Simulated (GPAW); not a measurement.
# TaTiCN (R3m) in GPAW: band structure with LDA

Aim: the band structure of TaTiCN with LDA.

All numbers are computed with GPAW 26.7.0; they aren't measurements. Logs are shortened: lines on timing, memory, paths and dates and some standing lists are left out, and cuts for length are marked. The log counts tension as positive stress, the text compression.

**1. The structure**

The structure is trigonal, space group R3m (No. 160). Conventional cell: a = 3.093 Å, b = 3.093 Å, c = 15.254 Å, α = 90.00°, β = 90.00°, γ = 120.00°. Ta (site symmetry 3m) is surrounded by 3 C at 2.18 Å and 3 N at 2.23 Å. Ti (site symmetry 3m) is surrounded by 3 C at 2.14 Å and 3 N at 2.23 Å. N (site symmetry 3m) is surrounded by 3 Ti at 2.23 Å and 3 Ta at 2.23 Å. Around C (site symmetry 3m) lie 3 Ti at 2.14 Å and 3 Ta at 2.18 Å.

The cell comes from a database or a generator and needn't be the stable form of this composition.

**2. Band structure, LDA**

Input file run.py:

```python
from ase import Atoms
from ase.dft.bandgap import bandgap
from ase.io import write
from ase.units import GPa
from gpaw import GPAW, PW

atoms = Atoms(['Ta', 'Ti', 'N', 'C'],
              cell=[[1.5465851296, 0.8929213409, 5.0847664385],
                    [-1.5465851296, 0.8929213409, 5.0847664385],
                    [0.0, -1.7858426818, 5.0847664385]],
              scaled_positions=[[0.746941, 0.746941, 0.746941],
                                [0.254392, 0.254392, 0.254392],
                                [0.50071, 0.50071, 0.50071],
                                [0.997956, 0.997956, 0.997956]],
              pbc=True)

calc = GPAW(mode=PW(800),
            xc='LDA',
            kpts={'size': (7, 7, 7), 'gamma': True},
            occupations={'name': 'fermi-dirac', 'width': 0.05},
            nbands=33,
            convergence={'density': 1e-05, 'energy': 1e-05},
            maxiter=150,
            txt='gpaw.txt')
atoms.calc = calc
energy = atoms.get_potential_energy()
forces = atoms.get_forces()
stress = atoms.get_stress()
calc.write('gs.gpw')
write('result.traj', atoms)
print(f'Energy: {energy:.6f} eV')
print('Forces (eV/A):')
print(forces.round(4))
print('Stress (GPa):', (stress / GPa).round(3))
print('Fermi level:', round(calc.get_fermi_level(), 4), 'eV')
print(f'Gap: {bandgap(calc)[0]:.4f} eV, direct: {bandgap(calc, direct=True)[0]:.4f} eV')

path = atoms.cell.bandpath('GLB1,BZGX,QFP1Z,LP', npoints=80, eps=1e-4)
bs_calc = calc.fixed_density(kpts=path, symmetry='off', nbands=47,
                             convergence={'bands': 'CBM+6.0', 'eigenstates': 1e-6}, txt='bands.txt')
bs = bs_calc.band_structure()
bs.write('bs.json')
print(f'Gap on the path: {bandgap(bs_calc)[0]:.4f} eV')
```

Potentials or basis: the program's PAW data sets (release 1.2.1) made for this functional, pw.

On the command line:

```
> OMP_NUM_THREADS=1 python run.py
```

gpaw.txt:

```text
__  _  _
 | _ |_)|_||  |
 |__||  | ||/\| - 26.7.0

Input parameters:
  mode=PW(ecut=800.0),
  convergence={'density': 1e-05, 'energy': 1e-05},
  kpts=MonkhorstPack(size=(7, 7, 7), gamma=True),
  maxiter=150,
  nbands=33,
  occupations=Occupations(name='fermi-dirac', width=0.05),
  xc=XC(name='LDA')

Diagonalizing LCAO Hamiltonian
Converting LCAO to pw mode

       C

       Ta

       N

       Ti

Atoms  # Å, Bohr magnetons
|   | symbol |         x |         y |         z |    initial magnetic moments |
|---|--------|-----------|-----------|-----------|-----------------------------|
| 0 |     Ta |  0.000000 | -0.000000 | 11.394062 | ( 0.0000,  0.0000,  0.0000) |
| 1 |     Ti |  0.000000 |  0.000000 |  3.880572 | ( 0.0000,  0.0000,  0.0000) |
| 2 |      N |  0.000000 | -0.000000 |  7.637980 | ( 0.0000,  0.0000,  0.0000) |
| 3 |      C | -0.000000 |  0.000000 | 15.223120 | ( 0.0000,  0.0000,  0.0000) |

Unit cell  # Å
| periodic |         x |         y |        z |  lengths |    angles |
|----------|-----------|-----------|----------|----------|-----------|
|      yes |  1.546585 |  0.892921 | 5.084766 | 5.389256 | 33.353953 |
|      yes | -1.546585 |  0.892921 | 5.084766 | 5.389256 | 33.353953 |
|      yes |  0.000000 | -1.785843 | 5.084766 | 5.389256 | 33.353953 |

Number of symmetries: 6
Symmetry operations  # r_c * U_cc + t_c -> r_c
|   | kind |            matrix            |
|---|------|------------------------------|
| 0 |  E   |  1, 0, 0,  0, 1, 0,  0, 0, 1 |
| 1 |  σ   |  1, 0, 0,  0, 0, 1,  0, 1, 0 |
| 2 |  σ   |  0, 1, 0,  1, 0, 0,  0, 0, 1 |
| 3 |  C3  |  0, 1, 0,  0, 0, 1,  1, 0, 0 |
| 4 |  C3  |  0, 0, 1,  1, 0, 0,  0, 1, 0 |
| 5 |  σ   |  0, 0, 1,  0, 1, 0,  1, 0, 0 |

BZ-sampling:
  Number of BZ points: 343
  Number of IBZ points: 44

  Monkhorst-Pack size: [7, 7, 7]
  Monkhorst-Pack shift: [0, 0, 0]

K-points  # in reciprocal-cell coordinates
|     |                                coordinates |     weight |
|-----|--------------------------------------------|------------|
|   0 | (  0.00000000,   0.00000000,   0.00000000) | 0.00291545 |
|   1 | (  0.14285714,   0.00000000,  -0.14285714) | 0.01749271 |
|   2 | (  0.14285714,   0.00000000,   0.00000000) | 0.01749271 |
|   3 | (  0.14285714,   0.14285714,  -0.14285714) | 0.01749271 |
|   4 | (  0.14285714,   0.14285714,   0.00000000) | 0.01749271 |
|   5 | (  0.14285714,   0.14285714,   0.14285714) | 0.00583090 |
|   6 | (  0.28571429,  -0.14285714,  -0.14285714) | 0.01749271 |
|   7 | (  0.28571429,   0.00000000,  -0.28571429) | 0.01749271 |
|   8 | (  0.28571429,   0.00000000,  -0.14285714) | 0.03498542 |
|   9 | (  0.28571429,   0.00000000,   0.00000000) | 0.01749271 |
| ... |                                            |            |
|  43 | (  0.42857143,   0.42857143,   0.42857143) | 0.00583090 |

Plane wave coefficients: 2185
Cutoff: 800.0 eV

Spin-components: 1 (collinear spins)
Bands:           33
Projectors:      22
Spin-degeneracy: 2
Datatype:        complex128

Parallelization:
  kpt:    1
  domain: 1
  band:   1

Density:
  Valence electrons: 34.0
  Components: 1
  Grid points: [36 36 36]
  Charge: 0.0  # |e|

Potential:
  Grid points: [36 36 36]

species:
  Ta:
    name:    Tantalum
    Z:       73.0
    valence: 13
    core:    60
    charge:  0.0  # [|e|]
    compensation charges:
      type: gauss
      rc: 0.42  # [Å]
      lmax: 2
    cutoffs:
      filter: 2.36  # [Å]
      core: 3.45  # [Å]
    projectors
    | kind |    occ | energy [eV] | rcut [Å] |
    |------|--------|-------------|----------|
    |   5s |  2.000 |     -72.979 |    1.365 |
    |   6s |  2.000 |      -5.599 |    1.365 |
    |   5p |  6.000 |     -39.590 |    1.349 |
    |   6p |  0.000 |      -1.483 |    1.349 |
    |   5d |  3.000 |      -3.794 |    1.307 |
    |    d |        |      23.417 |    1.307 |

    Using partial waves for Ta as LCAO basis

  Ti:
    name:    Titanium
    Z:       22.0
    valence: 12
    core:    10
    charge:  0.0  # [|e|]
    compensation charges:
      type: gauss
      rc: 0.38  # [Å]
      lmax: 2
    cutoffs:
      filter: 2.23  # [Å]
      core: 1.02  # [Å]
    projectors
    | kind |    occ | energy [eV] | rcut [Å] |
    |------|--------|-------------|----------|
    |   3s |  2.000 |     -62.257 |    1.270 |
    |   4s |  2.000 |      -4.593 |    1.270 |
    |   3p |  6.000 |     -38.791 |    1.058 |
    |   4p |  0.000 |      -1.536 |    1.058 |
    |   3d |  2.000 |      -4.463 |    1.058 |
    |    d |        |      22.748 |    1.058 |

    Using partial waves for Ti as LCAO basis

  N:
    name:    Nitrogen
    Z:       7.0
    valence: 5
    core:    2
    charge:  0.0  # [|e|]
    compensation charges:
      type: gauss
      rc: 0.18  # [Å]
      lmax: 2
    cutoffs:
      filter: 1.11  # [Å]
      core: 0.96  # [Å]
    projectors
    | kind |    occ | energy [eV] | rcut [Å] |
    |------|--------|-------------|----------|
    |   2s |  2.000 |     -18.420 |    0.603 |
    |   2p |  3.000 |      -7.237 |    0.529 |
    |    s |        |       8.791 |    0.603 |
    |    p |        |      19.974 |    0.529 |
    |    d |        |       0.000 |    0.577 |

    Using partial waves for N as LCAO basis

  C:
    name:    Carbon
    Z:       6.0
    valence: 4
    core:    2
    charge:  0.0  # [|e|]
    compensation charges:
      type: gauss
      rc: 0.20  # [Å]
      lmax: 2
    cutoffs:
      filter: 1.14  # [Å]
      core: 1.14  # [Å]
    projectors
    | kind |    occ | energy [eV] | rcut [Å] |
    |------|--------|-------------|----------|
    |   2s |  2.000 |     -13.639 |    0.635 |
    |   2p |  2.000 |      -5.414 |    0.635 |
    |    s |        |      13.573 |    0.635 |
    |    p |        |      21.797 |    0.635 |
    |    d |        |       0.000 |    0.635 |

    Using partial waves for C as LCAO basis

Reference energy: -449585.945622  # eV

eigensolver:
  PPCG
  Converge bands: occupied
  niter=2

density mixing:
  MSR1-Mixer
  Pratt-step length: 0.05
  Maximum mixing coefficient: 0.75
  Old densities: 10
  SVD Regularization: 0.005
  Good broyden scale: 1.0
  Trust region scale: 1.0
  Backstep threshold: 4.0
  History deletion threshold: 6.0
  Fourier metric: weight=20.0, sigma=0.015

occupation numbers:
  Fermi-Dirac:
    width: 0.0500  # eV

poisson solver:
  ecut: 6400.0  # eV

xc functional:
  name: None

convergence criteria:
- Maximum integral of absolute [dens]ity change: 1e-05 electrons / valence electron
- Maximum [total energy] change in last 3 cyles: 1e-05 eV / valence electron
- Maximum integral of absolute [eigenst]ate change: 4e-08 eV^2 / valence electron
maximum number of iterations: 150

SCF iterations
|iter     | |      energy | eigst |  dens |
|---------|-|-------------|-------|-------|
|iter:   1| |  -47.200356 | +0.20 |       |
|iter:   2| |  -45.757199 | -2.07 | -0.85 |
|iter:   3| |  -42.726832 | -1.01 | -0.92 |
|iter:   4| |  -42.712758 | -2.75 | -1.65 |
|iter:   5| |  -42.767618 | -2.96 | -1.83 |
|iter:   6| |  -42.714166 | -3.25 | -1.79 |
|iter:   7| |  -42.714028 | -4.82 | -2.95 |
|iter:   8| |  -42.714048c| -5.39 | -3.32 |
|iter:   9| |  -42.714027c| -6.06 | -3.55 |
|iter:  10| |  -42.714028c| -7.12 | -4.06 |
|iter:  11| |  -42.714029c| -7.55c| -4.83 |
|iter:  12| |  -42.714028c| -8.35c| -5.22c|

Converged in 12 steps
Energy contributions relative to reference atoms: (reference = -449585.945622)

Energy contributions:
  Kinetic:          28.331535
  Coulomb:         -31.526152
  Zero:             -0.105938
  External:          0.000000
  Xc:              -39.407421
  Entropy:          -0.012104
  Spinorbit:         0.000000
  ----------------------------
  Free energy:     -42.720080
  Extrapolated:    -42.714028

dipole moment: (0.000000, -0.000000, 35.859633)  # |e|*Ang

Fermi level: 12.515
Eigenvalues  # (at kpt = [0.000, 0.000, 0.000])
| band index |      eig [eV] | occ [0-2] |
|------------|---------------|-----------|
|          0 |       -56.103 |     2.000 |
|        ... |               |           |
|         11 |         7.187 |     2.000 |
|         12 |         7.187 |     2.000 |
|         13 |        11.068 |     2.000 |
|         14 |        11.246 |     2.000 |
|         15 |        11.246 |     2.000 |
|         16 |        11.702 |     2.000 |
[... 8 lines left out ...]
|         25 |        19.433 |     0.000 |
|         26 |        20.289 |     0.000 |
|        ... |               |           |
|         32 |        33.193 |     0.000 |

No gap
No difference between direct/indirect transitions

Forces  # eV/Ang
|       x |       y |        z |
|---------|---------|----------|
| 0.00000 | 0.00000 |  0.02100 |  # Ta   0
| 0.00000 | 0.00000 | -0.00084 |  # Ti   1
| 0.00000 | 0.00000 | -0.19301 |  # N    2
| 0.00000 | 0.00000 |  0.17259 |  # C    3

Stress tensor  # eV/Ang^3
|         x |        y |        z |
|-----------|----------|----------|
|  0.096823 | 0.000000 | 0.000000 |
| -0.000000 | 0.096823 | 0.000000 |
|  0.000000 | 0.000000 | 0.094549 |

# Writing to gs.gpw (mode='')
```

Wall time 4.9 min (1 thread of Arm Neoverse V2, shared host); peak memory 0.58 GiB.

What came out:

| Quantity | Value |
| --- | --- |
| Free energy | -42.7201 eV |
| Pressure | -15.4 GPa |
| Largest force | 0.193 eV/Å |
| Band gap along the path | none (metal or under the smearing width) |

Forces on the atoms (eV/Å):
```
Ta   0.000  0.000  0.021
Ti   0.000  0.000 -0.001
N    0.000  0.000 -0.193
C    0.000  0.000  0.173
```

Levels at the corners of the path, in eV from the Fermi level:
```tsv
point	band 14	band 15	band 16	band 17	band 18	band 19	band 20	band 21
Γ	-1.45	-1.27	-1.27	-0.81	-0.81	-0.80	0.71	0.71
L	-4.73	-4.23	-3.49	-1.07	0.34	2.01	2.40	3.45
B1	-5.06	-4.44	-3.88	0.37	0.52	1.72	2.49	2.69
B	-5.06	-4.44	-3.88	0.37	0.52	1.72	2.49	2.69
Z	-4.57	-3.46	-3.46	0.22	0.22	0.51	0.89	0.89
Γ	-1.45	-1.27	-1.27	-0.81	-0.81	-0.80	0.71	0.71
X	-5.11	-4.47	-3.90	0.31	1.09	1.37	2.35	2.75
Q	-5.11	-4.47	-3.90	0.31	1.09	1.37	2.35	2.75
F	-4.60	-3.59	-2.45	-2.30	1.87	1.99	2.10	2.65
P1	-4.70	-3.71	-2.51	-2.30	1.78	1.88	2.27	2.51
Z	-4.57	-3.46	-3.46	0.22	0.22	0.51	0.89	0.89
L	-4.73	-4.23	-3.49	-1.07	0.34	2.01	2.40	3.45
P	-4.70	-3.71	-2.51	-2.30	1.78	1.88	2.27	2.51
```

Caveat: spin-orbit coupling is left out, which moves the levels of the heavy elements; the program warned that so skewed a cell can give wrong results.
